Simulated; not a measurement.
## Stability test of a RbH2N cell

The calculation used DFT PBE, scalar-relativistic, plane waves, PAW. Settings: cutoff 420 eV, Γ-centred mesh 6×8×4 on the computed 8-atom cell, Gaussian smearing of 0.02 eV; no spin polarisation.

The cell below (8 atoms, P2_1/m (No. 11)) is relaxed within its symmetry. It is a trial structure, and others of RbH2N can lie lower.

```yaml
crystal:
  lattice:
    - [4.92428, 0.00000, 0.01138]
    - [0.00000, 4.05177, 0.00000]
    - [-0.99650, 0.00000, 6.48781]
  atoms:
    - { symbol: Rb, position: [0.20649, 0.25000, 0.30465] }
    - { symbol: Rb, position: [0.79351, 0.75000, 0.69535] }
    - { symbol: H, position: [0.32714, 0.44588, 0.85895] }
    - { symbol: H, position: [0.67286, 0.94588, 0.14105] }
    - { symbol: H, position: [0.67286, 0.55412, 0.14105] }
    - { symbol: H, position: [0.32714, 0.05412, 0.85895] }
    - { symbol: N, position: [0.28099, 0.25000, 0.75927] }
    - { symbol: N, position: [0.71901, 0.75000, 0.24073] }
```

For the test it was strained at random by about 1.5 %, the atoms were moved at random (σ = 0.15 Å), and all was relaxed without symmetry on a coarse k mesh with 0.1 eV smearing.

Does it come back?

It returns to P2_1/m (No. 11), within 1 meV/atom of the start's energy. No instability shows in this cell, though one random start can't exclude a very soft mode.

Cost: 3 runs of about 2.5 core-minutes in all, on Arm Neoverse V1 (shared hosts).